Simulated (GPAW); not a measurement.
Runs of GPAW 26.7.0 on CdI2. The structure is trigonal, space group P-3m1 (No. 164). The conventional cell has a = 4.244 Å, b = 4.244 Å, c = 6.859 Å, α = 90.00°, β = 90.00°, γ = 120.00°. I (site symmetry 3m) is surrounded by 3 Cd at 2.99 Å. Around Cd (site symmetry -3m) lie 6 I at 2.99 Å. 

```csv
task,level,potentials or basis,k mesh,band path,band points,gap on the mesh (eV),pressure (GPa),V0 of scaled cells (Å³/atom),B0 (GPa),largest force (eV/Å)
equation of state,LDA,"the program's PAW data sets (release 1.2.1) made for this functional, pw",6 × 6 × 3,-,-,-,-,33.89,(c),-
band structure,PBEsol,"PAW data sets generated in the run's folder for this functional, pw",6 × 6 × 3,"GMKGALHA,LM,KH",100,(b),-0.4,-,-,0.10
band structure,LDA,"the program's PAW data sets (release 1.2.1) made for this functional, pw",6 × 6 × 3,"GMKGALHA,LM,KH",100,(a),-1.8,-,-,0.23
equation of state,PBEsol,"PAW data sets generated in the run's folder for this functional, pw",7 × 7 × 4,-,-,-,-,35.24,35,-
```

Alike in all rows: no spin polarisation; cell as given; cutoff (eV) 600; smearing fermi-dirac 0.05 eV.

**Question.** Fill in the values left out.

**Answer.** (a) 2.25; (b) 2.36; (c) 41.

Caveats: the cell was scaled at fixed shape and fractional positions, which overstates the stiffness of a crystal with free parameters, most of all of layers and chains (some runs); spin-orbit coupling is left out, which moves the levels of the heavy elements (some runs); this functional lacks dispersion, which binds the layers, so the pressure and a relaxed spacing across them are unreliable (some runs).

A k mesh can miss the band edges, and the runs leave out spin-orbit coupling on Cd, I.

Runs at the PBE level aren't shown here.

Wall time of the runs with 3 atoms in the input: PBEsol band structure, 4.9 min; LDA band structure, 5.3 min; LDA equation of state, 5.6 min; PBEsol equation of state, 7.9 min. They ran on one thread of Intel Xeon at 2.5 GHz (Skylake/Cascade Lake). Each time covers all that its run computed. The hosts were shared with other jobs.
